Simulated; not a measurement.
Here is a calculation.

input.yaml

```yaml
crystal:
  lattice:
    - [4.555, 0.0, 0.0]
    - [-2.2775, 3.9447457142, 0.0]
    - [0.0, 0.0, 6.977]
  atoms:
    - { symbol: Pb, position: [0.0, 0.0, 0.0] }
    - { symbol: I, position: [0.6666666667, 0.3333333333, 0.735] }
    - { symbol: I, position: [0.3333333333, 0.6666666667, 0.265] }
hamiltonian:
  xc: r2scan
  pseudopotentials: { kind: paw }
kpoints:
  mp_grid: { grid: [7, 7, 4] }
  band_path:
    path:
      - [[0.0, 0.0, 0.0], [0.5, 0.0, 0.0], [0.3333333333, 0.3333333333, 0.0], [0.0, 0.0, 0.0], [0.0, 0.0, 0.5], [0.5, 0.0, 0.5], [0.3333333333, 0.3333333333, 0.5], [0.0, 0.0, 0.5]]
      - [[0.5, 0.0, 0.5], [0.5, 0.0, 0.0]]
      - [[0.3333333333, 0.3333333333, 0.0], [0.3333333333, 0.3333333333, 0.5]]
    npoints: 14
scf:
  occupations: { method: fermi_dirac, width: 0.05 }
  n_extra_bands: 7
output:
  forces: true
  stress: true
  eigenvalues: true
  fatbands: true
```

Potentials or basis: built-in PAW.

Command:

```sh
$ dft run input.yaml --threads 2 --pin off --max-ram 5632MiB --backend cpu --events-out ev --progress --plain --runs-dir out
```

Problem. What does it give for the largest force?

Solution. 0.122 eV/Å.

Problem. Predict the pressure.

Solution. 1.3 GPa.

Problem. Predict the band gap on the k mesh.

Solution. 2.61 eV, direct.

Problem. Estimate the band gap along the path.

Solution. 2.61 eV, direct.

Levels at the corners of the path, in eV from the valence-band top:
```tsv
point	band 22	band 23	band 24	band 25	band 26	band 27
Γ	-1.02	-1.02	-0.77	2.82	3.66	3.66
M	-1.65	-0.87	-0.41	3.25	4.03	5.14
K	-1.71	-1.71	-0.72	4.69	4.69	4.96
Γ	-1.02	-1.02	-0.77	2.82	3.66	3.66
A	-0.84	-0.84	0.00	2.61	3.48	3.48
L	-1.41	-1.24	-0.71	3.60	4.09	4.50
H	-0.85	-0.85	-0.09	3.75	3.75	4.53
A	-0.84	-0.84	0.00	2.61	3.48	3.48
L	-1.41	-1.24	-0.71	3.60	4.09	4.50
M	-1.65	-0.87	-0.41	3.25	4.03	5.14
K	-1.71	-1.71	-0.72	4.69	4.69	4.96
H	-0.85	-0.85	-0.09	3.75	3.75	4.53
```

Caveat: spin-orbit coupling is left out, which as a rule narrows the gap of such compounds by several tenths of an eV; the PAW data sets come from PBE, with cores solved anew for the run's functional, which leaves a small shift of forces and pressure. r2SCAN opens gaps a little over a GGA but as a rule still falls short of measured ones.

Timing: the r2SCAN band structure behind this (3 atoms in its input) took 50 s of wall time on 2 threads of Intel Xeon at 2.5 GHz (Skylake/Cascade Lake), with a peak memory of 0.78 GiB. The host was shared, and the program was a development build.
